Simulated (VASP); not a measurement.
# GaAs (Imm2) in VASP: equation of state

How stiff is GaAs in PBE, and what volume does it want? The cell is scaled to several volumes.

All numbers are computed with VASP 6.6.1; they aren't measurements. Logs are shortened: lines on timing, memory, paths and dates and some standing lists are left out, and cuts for length are marked.

## 1. Starting point

The structure is orthorhombic, space group Imm2 (No. 44). The conventional cell has a = 4.956 Å, b = 5.263 Å, c = 2.970 Å, α = 90.00°, β = 90.00°, γ = 90.00°. Around As (site symmetry mm2) lie 4 Ga at 2.67 to 2.69 Å and 2 As at 2.97 Å. Ga (site symmetry mm2) has 4 As at 2.67 to 2.69 Å and 2 Ga at 2.97 Å as nearest neighbours.

Measurements of this composition are mostly on another form, of space group No. 216.

## 2. Equation of state, PBE, 18.20 Å³/atom (volume scaled by 0.94)

File INCAR:

```
SYSTEM = GaAs
ALGO = Normal ; EDIFF = 1E-7
ENCUT = 520 ; GGA = PE
ISIF = 2 ; ISMEAR = -1
LASPH = .TRUE. ; LCHARG = .FALSE.
LREAL = .FALSE. ; LWAVE = .FALSE.
NBANDS = 16 ; NELM = 100
PREC = Accurate ; SIGMA = 0.05
```

File KPOINTS:

```
k-points
0
G
  10 10 10
  0 0 0
```

File POSCAR:

```
GaAs
1.0
   -2.4274633567      2.5779806807      1.4545217806
    2.4274633567     -2.5779806807      1.4545217806
    2.4274633567      2.5779806807     -1.4545217806
As Ga
1 1
Direct
    0.9524160000      0.9524160000      0.0000000000
    0.6020630000      0.1020630000      0.5000000000
```

Potentials or basis: VASP PAW PBE potentials, release 64 (As, Ga_d).

The run is started by

```
$ cat potpaw_PBE.64/As/POTCAR potpaw_PBE.64/Ga_d/POTCAR > POTCAR
$ mpirun -np 1 vasp_std > vasp.out
```

OUTCAR:

```text
SYSTEM = GaAs
   EDIFF = 1E-7
   ENCUT = 520
   GGA = PE
   ISIF = 2
   ISMEAR = -1
   LASPH = .TRUE.
   LREAL = .FALSE.
   NELM = 100
   PREC = Accurate

 Found    171 irreducible k-points:

 Following reciprocal coordinates:
            Coordinates               Weight
  0.000000  0.000000  0.000000      1.000000
  0.100000 -0.000000  0.000000      4.000000
  0.200000 -0.000000  0.000000      4.000000
  0.300000  0.000000 -0.000000      4.000000
  0.400000 -0.000000  0.000000      4.000000
  0.500000 -0.000000  0.000000      2.000000
   k-points           NKPTS =    171   k-points in BZ     NKDIM =    171   number of bands    NBANDS=     16
   number of dos      NEDOS =    301   number of ions     NIONS =      2
   total plane-waves  NPLWV =  21952
   dimension x,y,z NGX =    28 NGY =   28 NGZ =   28
   dimension x,y,z NGXF=    56 NGYF=   56 NGZF=   56
   ions per type =               1   1
   NGX,Y,Z   is equivalent  to a cutoff of  12.16, 12.16, 12.16 a.u.
   NGXF,Y,Z  is equivalent  to a cutoff of  24.32, 24.32, 24.32 a.u.
 SYSTEM =  GaAs
   PREC   = accura    normal or accurate (medium, high low for compatibility)
   ISTART =      0    job   : 0-new  1-cont  2-samecut
   ICHARG =      2    charge: 1-file 2-atom 10-const
   ISPIN  =      1    spin polarized calculation?
   LNONCOLLINEAR =      F non collinear calculations
   LSORBIT =      F    spin-orbit coupling
   LASPH  =      T    aspherical Exc in radial PAW
   ENCUT  =  520.0 eV  38.22 Ry    6.18 a.u.   7.12  7.12  7.12*2*pi/ulx,y,z
   NELM   =    100;   NELMIN=  2; NELMDL= -5     # of ELM steps
   EDIFF  = 0.1E-06   stopping-criterion for ELM
   LREAL  =      F    real-space projection
   EDIFFG = 0.1E-05   stopping-criterion for IOM
   NSW    =      0    number of steps for IOM
   IBRION =     -1    ionic relax: 0-MD 1-quasi-New 2-CG
   NFREE  =      0    steps in history (QN), initial steepest desc. (CG)
   ISIF   =      2    stress and relaxation
   ISYM   =      2    0-nonsym 1-usesym 2-fastsym
   POTIM  = 0.5000    time-step for ionic-motion
   TEBEG  =    0.0;   TEEND  =   0.0 temperature during run
   PSTRESS=    0.0 pullay stress
   NELECT =      18.0000    total number of electrons
   NUPDOWN=      -1.0000    fix difference up-down
   EMIN   =  10.00;   EMAX   =-10.00  energy-range for DOS
   EFERMI =   0.00;   METHOD = LEGACY
   ISMEAR =    -1;   SIGMA  =   0.05  broadening in eV -4-tet -1-fermi 0-gaus
   EFERMI_NEDOS =   21; number of points for ismear=-14 and -15
   IALGO  =     38    algorithm
   IMIX   =      4    mixing-type and parameters
     AMIX     =   0.40;   BMIX     =  1.00
     AMIX_MAG =   1.60;   BMIX_MAG =  1.00
  volume/ion in A,a.u.               =      18.20       122.85
  Fermi-wavevector in a.u.,A,eV,Ry     =   1.294478  2.446209 22.798934  1.675674
  Thomas-Fermi vector in A             =   2.426059
   LORBIT       =      0    0 simple, 1 ext, 2 COOP (PROOUT), +10 PAW based schemes
   GGA     = PE    functional components
   LHFCALC =     F    Hartree Fock is set to
   AEXX    =    0.0000 exact exchange contribution
   IVDW    =     0    specifies the selected vdW correction
   LEPSILON=     F    determine dielectric tensor
   LRPA    =     F    only Hartree local field effects (RPA)
 non-spin polarized calculation
  energy-cutoff  :      520.00
  volume of cell :       36.41
 maximum number of plane-waves:       996
   NGX = 15   NGY = 15   NGZ = 15

 number of electron      18.0000010 magnetization

 Free energy of the ion-electron system (eV)
  ---------------------------------------------------
  ext. energy  EPLUGINS =         0.00000000
  ---------------------------------------------------
  free energy    TOTEN  =        -7.52740873 eV

  energy without entropy =       -7.51815624  energy(sigma->0) =       -7.52278248

 E-fermi :   6.3068     XC(G=0): -11.0003

 val. band max:        6.2788963786   @ k =  -0.2000   0.1000  -0.0000
 cond. band min:       6.3075423697   @ k =  -0.3000  -0.1000   0.1000
 fundamental gap:      0.0286459911
 Fermi energy:         6.3067954893

 k-point     1 :       0.0000    0.0000    0.0000
  band No.  band energies     occupation
      1      -8.8762      2.00000
      2      -8.7110      2.00000
      3      -8.6987      2.00000
      4      -8.6542      2.00000
      5      -8.6327      2.00000
      6      -7.6195      2.00000
[... 8 lines left out ...]
     15      17.1650      0.00000
     16      18.3730      0.00000

 k-point     2 :       0.1000   -0.0000    0.0000
  band No.  band energies     occupation
      1      -8.8510      2.00000
      2      -8.7063      2.00000
      3      -8.7020      2.00000
      4      -8.6662      2.00000
      5      -8.6435      2.00000
      6      -7.4046      2.00000
[... 8 lines left out ...]
     15      16.9479      0.00000
     16      18.7097      0.00000

 k-point     3 :       0.2000   -0.0000    0.0000
  band No.  band energies     occupation
      1      -8.7867      2.00000
      2      -8.7099      2.00000
      3      -8.7076      2.00000
      4      -8.6841      2.00000
      5      -8.6707      2.00000
      6      -6.7679      2.00000
[... 8 lines left out ...]
     15      15.3036      0.00000
     16      19.3865      0.00000

 k-point     4 :       0.3000    0.0000   -0.0000
  band No.  band energies     occupation
      1      -8.7448      2.00000
      2      -8.7399      2.00000
      3      -8.7105      2.00000
      4      -8.6799      2.00000
      5      -8.6704      2.00000
      6      -5.7480      2.00000
[... 8 lines left out ...]
     15      14.4479      0.00000
     16      20.4218      0.00000

 k-point     5 :       0.4000   -0.0000    0.0000
  band No.  band energies     occupation
      1      -8.7774      2.00000
      2      -8.7574      2.00000
      3      -8.7181      2.00000
      4      -8.6565      2.00000
      5      -8.6236      2.00000
      6      -4.4879      2.00000
[... 8 lines left out ...]
     15      16.1854      0.00000
     16      20.2987      0.00000

 k-point     6 :       0.5000   -0.0000    0.0000
  band No.  band energies     occupation
      1      -8.7899      2.00000
      2      -8.7669      2.00000
      3      -8.7214      2.00000
      4      -8.6511      2.00000
      5      -8.5985      2.00000
      6      -3.6871      2.00000
[... 8 lines left out ...]
     15      17.9783      0.00000
     16      18.8213      0.00000

 [... further k-points ...]
[... 5 lines left out ...]
  --------------------------------------------------------------------------------------
  -------------------------------------------------------------------------------------
  Total        1.2402029      0.8431276      1.0674554      0.0000000      0.0000000      0.0000000
  in kB       54.5746247     37.1014893     46.9729409      0.0000000      0.0000000      0.0000000
  external PRESSURE =      46.2163516 kB  Pullay stress =       0.0000000 kB

 VOLUME and BASIS-vectors are now :
 -----------------------------------------------------------------------------
  energy-cutoff  :      520.00
  volume of cell :       36.41
      direct lattice vectors                 reciprocal lattice vectors
    -2.427463357  2.577980681  1.454521781     0.000000000  0.193950251  0.343755595
     2.427463357 -2.577980681  1.454521781     0.205976333  0.000000000  0.343755595
     2.427463357  2.577980681 -1.454521781     0.205976333  0.193950251  0.000000000

 POSITION                                       TOTAL-FORCE (eV/Angst)
 -----------------------------------------------------------------------------------
      0.00000      0.00000      2.77062         0.000000     -0.000000     -0.003489
      0.00000      2.57798      0.29691        -0.000000      0.000000      0.003489
 -----------------------------------------------------------------------------------
    total drift:                               -0.000002      0.000000     -0.000753

  FREE ENERGIE OF THE ION-ELECTRON SYSTEM (eV)
  ---------------------------------------------------
  free  energy   TOTEN  =        -7.5274087324 eV

  energy  without entropy=       -7.5181562365  energy(sigma->0) =       -7.52278248
```

Run time: 80 s. Hardware: 1 thread of Intel Xeon Platinum 8488C (Sapphire Rapids), shared host; peak memory 0.23 GiB.

Results:

```
Free energy            : -7.5274 eV
Pressure               : 4.6 GPa
Largest force          : 0.003 eV/Å
Band gap on the k mesh : none (metal or under the smearing width)
```

## 3. Equation of state, PBE, 18.59 Å³/atom (volume scaled by 0.96)

File INCAR:

```
ALGO     = Normal         # electronic algorithm
EDIFF    = 1E-7           # SCF threshold, eV
ENCUT    = 520            # plane-wave cutoff, eV
GGA      = PE             # functional
ISIF     = 2              # what is computed and relaxed
ISMEAR   = -1             # smearing method
LASPH    = True           # aspherical terms in the spheres
LCHARG   = False          # write CHGCAR
LREAL    = False          # projectors in reciprocal space
LWAVE    = False          # write WAVECAR
NBANDS   = 16             # bands
NELM     = 80             # most SCF steps
PREC     = Accurate       # precision mode
SIGMA    = 0.05           # smearing width, eV
```

File KPOINTS:

```
k-points
0
Gamma
  10 10 10
```

File POSCAR:

```
GaAs
1.0
   -2.4445587323      2.5961360723      1.4647652292
    2.4445587323     -2.5961360723      1.4647652292
    2.4445587323      2.5961360723     -1.4647652292
As Ga
1 1
Direct
    0.9524160000      0.9524160000      0.0000000000
    0.6020630000      0.1020630000      0.5000000000
```

Potentials or basis: VASP PAW PBE potentials, release 64 (As, Ga_d).

The run is started by

```
$ cat potpaw_PBE.64/As/POTCAR potpaw_PBE.64/Ga_d/POTCAR > POTCAR
$ mpirun -np 1 vasp_std > vasp.out
```

Wall time 1.8 min (1 thread of Intel Xeon Platinum 8488C (Sapphire Rapids), shared host); peak memory 0.24 GiB.

The run converged. Its results:

| Quantity | Value |
| --- | --- |
| Free energy | -7.5456 eV |
| Pressure | 2.9 GPa |
| Largest force | 0.007 eV/Å |
| Band gap on the k mesh | none (metal or under the smearing width) |

[end of part 1 of 2]
